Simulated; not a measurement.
The system is RbH.

```
CELL_PARAMETERS angstrom
0.00000 3.01850 3.01850
3.01850 0.00000 3.01850
3.01850 3.01850 0.00000
ATOMIC_POSITIONS crystal
Rb 0.00000 0.00000 0.00000
H 0.50000 0.50000 0.50000
```

Base run:

```yaml
Program: an electronic-structure code
Functional: PBE
Potentials_or_basis: all-electron LAPW, scalar-relativistic
Cutoff: 109 eV (chosen from the basis error)
Basis_error_allowed: 0.001 eV/atom
k_mesh: 8 × 8 × 8
Occupations: fermi-dirac, width 0.05 eV
Spin: no spin polarisation
```

Its results: band gap on the k mesh 2.92 eV, direct; pressure 0.1 GPa.

Problem. After a change of settings the same cell gave: band gap on the k mesh 3.33 eV, direct; pressure -0.2 GPa. Which change was it?
A. functional from PBE to LDA
B. functional from PBE to PBEsol
C. functional from PBE to r2SCAN

Solution. C.

r2SCAN gives the wider gap, since meta-GGAs in the generalised Kohn-Sham scheme recover part of the derivative discontinuity.

Timing: 4 timed runs behind this (inputs of 2 atoms) needed 3.3 to 4.7 s of wall time each, on one thread of Arm Neoverse V1. Of these: LDA band structure, 3.3 s; r2SCAN band structure, 4.7 s. This isn't a like-for-like benchmark. The hosts were shared with other jobs. The program was a development build.
